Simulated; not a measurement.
SiOs:

```xyz
2
Lattice="2.9378 0.0000 0.0000 0.0000 2.9378 0.0000 0.0000 0.0000 2.9378" Properties=species:S:1:pos:R:3 pbc="T T T"
Os    0.0000    0.0000    0.0000
Si    1.4689    1.4689    1.4689
```

The cell comes from a database or a generator and needn't be the stable form of this composition.

```yaml
Program: an electronic-structure code
Task: relaxation of cell and atoms
Functional: revPBE
Dispersion: D4
Potentials_or_basis: all-electron LAPW, non-relativistic
Basis_error_allowed: 0.002 eV/atom
k_mesh: 7 × 7 × 7
Occupations: fermi-dirac, width 0.05 eV
Spin: non-collinear spin, random start
Starting_moments: "[[-0.165, -0.836, -0.542], [0.0, 0.0, -0.0]] μB"
Hubbard_terms: Os d U = 3.5 eV
```

At the start: volume 12.68 Å³/atom.

Q: How do energy, volume and symmetry change on relaxing?

A: Over 5 steps the energy falls by 7.4 meV/atom and the volume is 12.99 Å³/atom (+2.5 %); space group Pm-3m (No. 221, to 0.05 Å); moment 0.00 μB per cell.

Step by step:
```
step  energy change (eV)  largest force (eV/Å)  volume (Å³)
   1              0.0000                0.0000        25.35
   2             -0.0120                0.0000        26.27
   3             -0.0148                0.0000        26.00
   4             -0.0148                0.0000        25.99
   5             -0.0148                0.0000        25.99
```

Final structure:
```xyz
2
Lattice="2.9621 0.0000 0.0000 0.0000 2.9621 0.0000 0.0000 0.0000 2.9621" Properties=species:S:1:pos:R:3 pbc="T T T"
Os    0.0000    0.0000    0.0000
Si    1.4810    1.4810    1.4810
```

Caveat: U is the effective U less J, on atomic orbitals that reach past the spheres; relativity is left out, which matters for the heavier elements; the U is typed as a test and isn't derived for this compound; the starting moments weren't kept.

Cost: the revPBE+D4+U cell relaxation behind this (2 atoms in its input) took 19 min of wall time on one thread of Arm Neoverse V2, with a peak memory of 1.7 GiB. Launch command: `dft run input.yaml --threads 1 --pin off --max-ram 2560MiB --backend cpu --events-out ev --progress --plain --runs-dir out`. The host was shared, so the time is rough. The program was a development build.
